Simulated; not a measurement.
input.yaml

```yaml
crystal:
  lattice:
    - [0.0, 3.0652959028, 3.0652959028]
    - [3.0652959028, 0.0, 3.0652959028]
    - [3.0652959028, 3.0652959028, 0.0]
  atoms:
    - { symbol: Li, position: [0.25, 0.25, 0.25] }
    - { symbol: Li, position: [0.0, 0.0, 0.0] }
    - { symbol: Al, position: [0.75, 0.75, 0.75] }
    - { symbol: Al, position: [0.5, 0.5, 0.5] }
basis:
  ecutwfc: 420
kpoints:
  mp_grid: { grid: [12, 12, 12] }
hamiltonian:
  xc: pbesol
scf:
  occupations: { method: gaussian, width: 0.1 }
output:
  forces: true
  stress: true
  eigenvalues: true
```

It can be run as
```bash
dft run input.yaml --threads 1 --pin off --backend cpu --events-out ev --progress --plain --runs-dir out  # memory cap (--max-ram) not shown
```

The calculation used DFT PBEsol, scalar-relativistic, plane waves, PAW.

Part of what the program printed, abridged:

```
Pseudopotentials: kind: paw
Pseudopotential: Li, paw, valence charge 3, recommended cutoff 420 eV (normal)
Pseudopotential: Al, paw, valence charge 3, recommended cutoff 420 eV (normal)
Functional definition: PBEsol
Crystal: 4 atoms, lattice volume = 57.603 Å³
Basis set: ecut = 420 eV, 1139 PW (Γ), exchange–correlation on 60×60×60 points (8 copies of the dense FFT grid, shifted against one another)
Bands: 10, of which v1, the nominal top of the filled ones, is band 6 counted from 1 (5 counted from 0)
Symmetry: 48 space group operations
Space group: Fd-3m (ITA 227), of the structure as read, at distance tolerance 3.9e-5 Å
k-points: 72 of 1728
Initial density: superposition of atomic densities (neutral atoms: chi_scale 0, normalization atom), corrected by the library's trained network
Initial wavefunctions: pseudopotential atomic-orbital guess
Functional: x = pbesol(κ = 0.804, μ = 0.12345679), c = pbesol(β = 0.046)
SCF iter   1: F=—  HF=-1455.690553 eV  |F-HF|=—  |Δ(HF+E_count)|=         —  Δρ=2.73e-3  dr2=2.95e-3  ethr=1.77e-3  ⟨swp⟩=5.3  Hψ=5131  notcnv=0
SCF iter   2: F=—  HF=-1455.689346 eV  |F-HF|=—  |Δ(HF+E_count)|=   1.21e-3  Δρ=1.59e-3  dr2=1.11e-3  ethr=2.46e-5  ⟨swp⟩=1.1  Hψ=1343  notcnv=0
SCF iter   3: F=—  HF=-1455.689061 eV  |F-HF|=—  |Δ(HF+E_count)|=   2.85e-4  Δρ=2.67e-4  dr2=3.69e-5  ethr=9.26e-6  ⟨swp⟩=2.0  Hψ=832  notcnv=0
SCF iter   4: F=—  HF=-1455.689055 eV  |F-HF|=—  |Δ(HF+E_count)|=   5.60e-6  Δρ=2.00e-5  dr2=3.93e-7  ethr=3.08e-7  ⟨swp⟩=1.0  Hψ=723  notcnv=0
SCF iter   5: F=-1455.689055 eV  HF=-1455.689055 eV  |F-HF|=6.79e-9  |Δ(HF+E_count)|=   1.46e-8  Δρ=6.90e-6  dr2=2.92e-8  ethr=3.27e-9  ⟨swp⟩=2.4  Hψ=1017  notcnv=0
SCF iter   6: F=-1455.689055 eV  HF=-1455.689055 eV  |F-HF|=2.40e-10  |Δ(HF+E_count)|=   4.72e-9  Δρ=8.28e-7  dr2=6.65e-10  ethr=2.43e-10  ⟨swp⟩=2.0  Hψ=2167  notcnv=0
SCF 1 converged in 6 iterations: F = -1455.689055 eV  dr2 = 6.65e-10
SCF converged after 6 iterations
Free energy (F): -1455.689055 eV
Harris-Foulkes:  -1455.689055 eV  (|F-HF|=2.40e-10)
Internal energy: -1455.685271 eV  (E = F + TS)
E sigma→0 (E₀):  -1455.687163 eV
Entropy (-TS):   -0.003785 eV (-0.946 meV/atom)
Fermi energy:    6.258459 eV
--- Per-component energies (eV) ---
  E_band       = -143.464992
  E_kinetic    = 91.692417
  E_local      = -217.935229  (includes V_loc(G=0)·N_el)
  E_nonlocal   = -44.332818
  E_hartree    = 72.413216
  E_xc         = -100.467408
  E_vxc        = -86.442951  (∫ρ·V_xc dr)
  E_paw        = -949.369450  (= ΣΔE_a)
  E_vpaw       = -31.272672  (= ΣTr[D̂ρ^β])
  E_aug_tail   = 0.000039  (compensation charges beyond the density's cutoff)
  E_ewald      = -307.724317
  E_core_change = 0.038278  (= ΣΔE_core)
  E_smearing   = -0.003785  (= −TS)
--- Forces (eV/Å), atoms counted from 1 ---
  atom   1  Li     0.00000000     0.00000000     0.00000000
  atom   2  Li     0.00000000     0.00000000     0.00000000
  atom   3  Al     0.00000000     0.00000000     0.00000000
  atom   4  Al     0.00000000     0.00000000     0.00000000
--- Stress (GPa, compression-positive) ---
        5.426050       0.000000       0.000000
        0.000000       5.426050       0.000000
        0.000000       0.000000       5.426050
  P = ⅓ Tr σ = 5.4261 GPa (54.261 kbar)
--- Band table (eV; the first three rows and the last of 72) ---
  k-point 0: bands = ["-39.9286", "-39.8674", "-3.1458", "6.6017", "6.6017", "6.6017", "7.0357", "7.0357", "7.0357", "9.8550"]
  k-point 1: bands = ["-39.9278", "-39.8682", "-3.0797", "5.5019", "6.2519", "6.2519", "7.4867", "7.4867", "7.7319", "9.9082"]
  k-point 2: bands = ["-39.9255", "-39.8704", "-2.8833", "4.1764", "5.8754", "5.8754", "7.9086", "7.9734", "7.9734", "9.2915"]
  k-point 71: bands = ["-39.8977", "-39.8977", "0.1861", "0.1861", "2.5493", "2.5493", "8.6119", "8.6119", "9.5067", "9.5067"]
```

Self-consistency was reached.

The PBEsol single point behind this (4 atoms in its input) took 1.8 s (wall time) on one thread (processor not recorded). The program was a development build.
